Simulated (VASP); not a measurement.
## LiHF2: relaxation of cell and atoms with PBE

The system is LiHF2.

```
CELL_PARAMETERS angstrom
1.51796 0.87639 4.41610
-1.51796 0.87639 4.41610
0.00000 -1.75279 4.41610
ATOMIC_POSITIONS crystal
Li 0.00000 0.00000 0.00000
H 0.50000 0.50000 0.50000
F 0.41349 0.41349 0.41349
F 0.58651 0.58651 0.58651
```

The cell comes from a database or a generator and needn't be the stable form of this composition.

```yaml
Program: VASP 6.6.1
Task: relaxation of cell and atoms
Functional: PBE
Potentials_or_basis: VASP PAW PBE potentials, release 64 (Li_sv, H, F)
Cutoff: 600 eV
k_mesh: 9 × 9 × 9
Occupations: gaussian, width 0.02 eV
Spin: no spin polarisation
Dipole_correction: no
Further_INCAR_settings: ALGO = Normal; EDIFF = 1e-06; IBRION = 2; EDIFFG = -0.02; NSW = 70; ISIF = 3
```

```
Relaxed volume                         : 8.78 Å³/atom
Relaxed cell                           : a = 4.748 Å, b = 4.748 Å, c = 4.748 Å, α = 37.23°, β = 37.23°, γ = 37.23°
Space group after relaxing (to 0.05 Å) : R-3m (No. 166)
Energy gained by relaxing              : 0.1 meV/atom
Ionic steps                            : 4
Pressure after relaxing                : -0.2 GPa
Largest force after relaxing           : 0.011 eV/Å
Band gap on the k mesh                 : 8.08 eV, indirect (least direct gap 8.28 eV)
```

Forces on the atoms (eV/Å):
```
Li   0.000  0.000  0.000
H    0.000  0.000  0.000
F    0.000  0.000  0.011
F    0.000  0.000 -0.011
```

Step by step:
| step | energy change (eV) | largest force (eV/Å) | pressure (GPa) | volume (Å³) |
| --- | --- | --- | --- | --- |
| 1 | 0.0000 | 0.0521 | -0.16 | 35.25 |
| 2 | -0.0001 | 0.0378 | -0.31 | 35.21 |
| 3 | -0.0001 | 0.0112 | -0.29 | 35.22 |
| 4 | -0.0003 | 0.0110 | -0.15 | 35.12 |

Final structure:
```
Li H F
1.0
     1.51564    0.87506    4.41388
    -1.51564    0.87506    4.41388
     0.00000   -1.75011    4.41388
Li H F
1 1 2
Direct
  0.00000 0.00000 0.00000
  0.50000 0.50000 0.50000
  0.41332 0.41332 0.41332
  0.58668 0.58668 0.58668
```

Levels at points of the mesh, in eV from the valence-band top:
| k point | band 6 | band 7 | band 8 | band 9 | band 10 | band 11 | band 12 | band 13 |
| --- | --- | --- | --- | --- | --- | --- | --- | --- |
| (0.00, 0.00, 0.00) | -0.40 | -0.23 | -0.19 | -0.19 | 8.08 | 12.84 | 16.69 | 18.14 |

It took 2 min on 1 thread of AMD EPYC 9R45 (Zen 5), with other jobs on the host, peak memory 0.22 GiB.

Caveat: the cutoff is under 1.25 times the usual one of these potentials, so pressure, stress and relaxed cells hold a basis-set (Pulay) error; an odd mesh through Γ misses points on the zone boundary, where band edges often lie. Expect the measured gap to be larger: semilocal functionals such as PBE lack the derivative discontinuity.
